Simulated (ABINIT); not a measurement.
The system is TiS2.

```xyz
3
Lattice="3.4120 0.0000 0.0000 -1.7060 2.9549 0.0000 0.0000 0.0000 5.6950" Properties=species:S:1:pos:R:3 pbc="T T T"
Ti    0.0000    0.0000    0.0000
S     1.7060    0.9850    4.2713
S     0.0000    1.9699    1.4238
```

Base run:

```yaml
Program: ABINIT 10.8.3 (patched build)
Functional: RPBE
Potentials_or_basis: JTH PAW PBE v2.0
Cutoff: 544 eV
k_mesh: 9 × 9 × 5
Occupations: fermi-dirac, width 0.05 eV
Spin: no spin polarisation
```

Its results: band gap on the k mesh none (metal or under the smearing width); pressure 3.1 GPa; largest force 0.067 eV/Å.

Problem. After a change of settings the same cell gave: band gap on the k mesh none (metal or under the smearing width); pressure 1.0 GPa; largest force 0.107 eV/Å. Which change was it?
A. functional from RPBE to BP86
B. functional from RPBE to BLYP
C. functional from RPBE to rPW86PBE

Solution. A.

Caveats: the PAW data sets were made with another functional, which shifts forces and pressure a little.

Runs at the PBE level aren't shown here.

Wall-clock times with 3 atoms in the input: RPBE band structure, 90 s; rPW86PBE band structure, 1.8 min; BLYP band structure, 1.9 min; BP86 band structure, 1.9 min. They ran on one thread of Arm Neoverse V2. Launch command: `abinit run.abi > log 2>&1`. This isn't a like-for-like benchmark. The hosts were shared, so the times are rough.
